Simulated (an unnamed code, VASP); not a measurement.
# CdSe in VASP and in the unnamed code

File INCAR:

```
  ALGO = Fast
  EDIFF = 1E-7
  ENCUT = 520
  GGA = PE
  ISIF = 2
  ISMEAR = 0
  LASPH = True
  LCHARG = True
  LELF = True
  LREAL = False
  LVHAR = True
  LWAVE = False
  NBANDS = 16
  NELM = 100
  PREC = Accurate
  SIGMA = 0.05
```

Contents of KPOINTS:

```
k-points
0
Gamma
  10 10 10
```

File POSCAR:

```
CdSe
1.0
    0.0000000000      3.2002971839      3.2289735169
    3.2218197850      0.0307027120      3.1982708049
    3.2218197850      3.1695944719      0.0307027120
Cd Se
1 1
Direct
    0.0162852063     -0.0162852063     -0.0162852063
    0.7337147937      0.7662852063      0.7662852063
```

Input for the unnamed code:

```yaml
crystal:
  lattice:
    - [0.0, 3.2002971839, 3.2289735169]
    - [3.221819785, 0.030702712, 3.1982708049]
    - [3.221819785, 3.1695944719, 0.030702712]
  atoms:
    - { symbol: Cd, position: [0.0162852063, -0.0162852063, -0.0162852063] }
    - { symbol: Se, position: [0.7337147937, 0.7662852063, 0.7662852063] }
basis:
  ecutwfc: 420
kpoints:
  mp_grid: { grid: [10, 10, 10] }
hamiltonian:
  xc: pbe
scf:
  occupations: { method: gaussian, width: 0.05 }
output:
  forces: true
  stress: true
  eigenvalues: true
  populations: true
```

Alike in both runs: task single point; functional PBE; k mesh 10 × 10 × 10; occupations gaussian, width 0.05 eV; no spin polarisation.

|  | VASP | unnamed code |
| --- | --- | --- |
| version | VASP 6.6.1 | unnamed code |
| potentials or method | VASP PAW PBE potentials, release 64 (Cd, Se) | scalar-relativistic, plane waves, PAW |
| plane-wave cutoff (eV) | 520 | 420 |
| valence electrons in the cell | 18 | 36 |

The unnamed code gave:

| Item | Value |
| --- | --- |
| gap on the k mesh at the Fermi level (eV) | 0.18 |
| least direct gap on the mesh (eV) | 0.18 |
| pressure (GPa) | -3.1 |
| largest component of the traceless stress (GPa) | 0.70 |
| rms of the force components (eV/Å) | 0.308 |

Q: Estimate VASP's values.

A: gap on the k mesh at the Fermi level (eV): 0.18; least direct gap on the mesh (eV): 0.18; pressure (GPa): -2.9; largest component of the traceless stress (GPa): 0.78; rms of the force components (eV/Å): 0.316.

Atom by atom the forces differ by 0.008 eV/Å (rms over components). The two sets of potentials don't hold the same shells in valence.

How long it took:

|  | VASP | unnamed code |
| --- | --- | --- |
| wall time | not given | 71 s |
| run on | 1 core | 1 thread |
| processor | Intel Xeon Platinum 8259CL (Skylake/Cascade Lake) | not recorded |
| launch command | `mpirun -np 1 vasp_std > vasp.out` | `dft run input.yaml --threads 1 --pin off --max-ram 1331MiB --backend cpu --events-out ev --progress --plain --runs-dir out` |

Each time is that of a single run on a shared host, so it is rough. A time includes anything else that the run computed. The unnamed code was a development build.
